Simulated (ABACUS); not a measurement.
Wanted: an ASE script for an ABACUS 3.10.1 run.

- Task: single point
- Functional: PBE
- Potentials or basis: PseudoDojo NC SR 0.5 PBE stringent
- Cutoff: 1401 eV
- Density cutoff: 5606 eV
- Basis: DZP LCAO (the cutoffs set its grid)
- k mesh: 7 × 7 × 4
- Occupations: fermi-dirac, width 0.05 eV
- Spin: no spin polarisation
- Orbital files: Sn Sn_confined-atom_8au_3s3p2d.orb, S S_confined-atom_7au_2s2p1d.orb
- Radial cutoff of the potentials (pseudo_rcut): 10 bohr
- SCF threshold on the density: 1e-07
- Max SCF steps: 100
- Eigensolver: genelpa
- Mixing: broyden
- Mixing share: 0.7
- Symmetry key: 1
- Bands: 27

The structure of SnS2 (Berndtite-2T) lies in SnS2.cif:

```cif
data_SnS2
_cell_length_a 3.63900000
_cell_length_b 3.63900000
_cell_length_c 5.86800000
_cell_angle_alpha 90.00000000
_cell_angle_beta 90.00000000
_cell_angle_gamma 120.00000000
_space_group_name_H-M_alt 'P-3m1'
_space_group_name_Hall '-P 3 2"'
_space_group_IT_number 164
loop_
_space_group_symop_operation_xyz
'x,y,z'
'-x,-y,-z'
'-y,x-y,z'
'y,-x+y,-z'
'-x+y,-x,z'
'x-y,x,-z'
'y,x,-z'
'-y,-x,z'
'x-y,-y,-z'
'-x+y,y,z'
'-x,-x+y,-z'
'x,x-y,z'
loop_
_atom_site_label
_atom_site_type_symbol
_atom_site_symmetry_multiplicity
_atom_site_Wyckoff_symbol
_atom_site_fract_x
_atom_site_fract_y
_atom_site_fract_z
_atom_site_occupancy
Sn1 Sn 1 a 0.0000000000 0.0000000000 0.0000000000 1
S1 S 2 d 0.6666666667 0.3333333333 0.7500000000 1
```

The input as run:

run_abacus.py

```python
"""ABACUS run from a structure file: ASE reads it, the script writes STRU, KPT and INPUT."""
import re
import subprocess
import spglib
from ase import Atoms
from ase.io import read
from ase.units import Bohr

atoms = read("SnS2.cif")
cell, frac, numbers = spglib.standardize_cell((atoms.cell[:], atoms.get_scaled_positions(), atoms.numbers), to_primitive=True, symprec=1e-4)
atoms = Atoms(numbers=numbers, cell=cell, scaled_positions=frac, pbc=True)  # the primitive cell
atoms = atoms[(-atoms.numbers).argsort(kind="stable")]  # ABACUS lists atoms element by element
pseudo = {'Sn': 'Sn.upf', 'S': 'S.upf'}
orbital = {'Sn': 'Sn_confined-atom_8au_3s3p2d.orb', 'S': 'S_confined-atom_7au_2s2p1d.orb'}
magmoms = None
kmesh = [7, 7, 4]
params = {
    'suffix': 'SnS2',
    'calculation': 'scf',
    'basis_type': 'lcao',
    'pseudo_dir': './',
    'orbital_dir': './',
    'symmetry': 1,
    'dft_functional': 'pbe',
    'ecutwfc': 103,
    'pseudo_rcut': 10,
    'nspin': 1,
    'nbands': 27,
    'ks_solver': 'genelpa',
    'smearing_method': 'fd',
    'smearing_sigma': 0.00367493,
    'scf_thr': 1e-07,
    'scf_nmax': 100,
    'mixing_type': 'broyden',
    'mixing_beta': 0.7,
    'cal_force': 1,
    'cal_stress': 1,
    'out_mul': 1,
    'out_chg': 1,
    'out_pot': 2,
    'out_elf': 1,
}

symbols = atoms.get_chemical_symbols()
elements = list(dict.fromkeys(symbols))
lines = ["ATOMIC_SPECIES"] + [f"{e} {atoms.get_masses()[symbols.index(e)]:.4f} {pseudo[e]}" for e in elements]
if orbital:
    lines += ["", "NUMERICAL_ORBITAL"] + [orbital[e] for e in elements]
lines += ["", "LATTICE_CONSTANT", f"{1 / Bohr:.10f}", "", "LATTICE_VECTORS"]
lines += [" ".join(f"{x:.10f}" for x in v) for v in atoms.cell]
lines += ["", "ATOMIC_POSITIONS", "Direct"]
for e in elements:
    lines += ["", e, "0.0", str(symbols.count(e))]
    for i, p in enumerate(atoms.get_scaled_positions(wrap=False)):
        if symbols[i] == e:
            mag = "" if magmoms is None else " mag " + " ".join(str(x) for x in (magmoms[i] if isinstance(magmoms[i], list) else [magmoms[i]]))
            lines.append(" ".join(f"{x:.10f}" for x in p) + " 1 1 1" + mag)
open("STRU", "w").write("\n".join(lines) + "\n")
open("KPT", "w").write("K_POINTS\n0\nGamma\n%d %d %d 0 0 0\n" % tuple(kmesh))
open("INPUT", "w").write("INPUT_PARAMETERS\n" + "".join(f"{k:<20s}{v}\n" for k, v in params.items()))

done = subprocess.run(['mpirun', '-np', '4', 'abacus'])
if done.returncode:
    raise SystemExit(done.returncode)
log = open("OUT.SnS2/running_scf.log").read()
print("final energy (eV):", re.findall(r"FINAL_ETOT_IS (\S+)", log))
```

Potentials or basis: PseudoDojo NC SR 0.5 PBE stringent, DZP LCAO (the cutoffs set its grid).

Command:

```console
$ OMP_NUM_THREADS=1 python run_abacus.py > log
```

Results of the run:

* Pressure: 6.4 GPa
* Largest force: 0.584 eV/Å
* Band gap on the k mesh: 1.35 eV, indirect (least direct gap 1.91 eV)
* Mulliken charges: Sn +0.70; S -0.35 e

Caveat: the atomic orbitals were generated for these runs and aren't a published set; Mulliken charges move with the basis; spin-orbit coupling is left out, which moves the levels of the heavy elements; an odd mesh through Γ misses points on the zone boundary, where band edges often lie; this functional lacks dispersion, which binds the layers, so the pressure and a relaxed spacing across them are unreliable; the basis of atomic orbitals isn't converged, which shifts pressures, moduli and gaps.

Wall time 4.8 s on 4 MPI ranks on AMD EPYC 9R14 (Zen 4), with other jobs on the host, peak memory 0.44 GiB a rank.
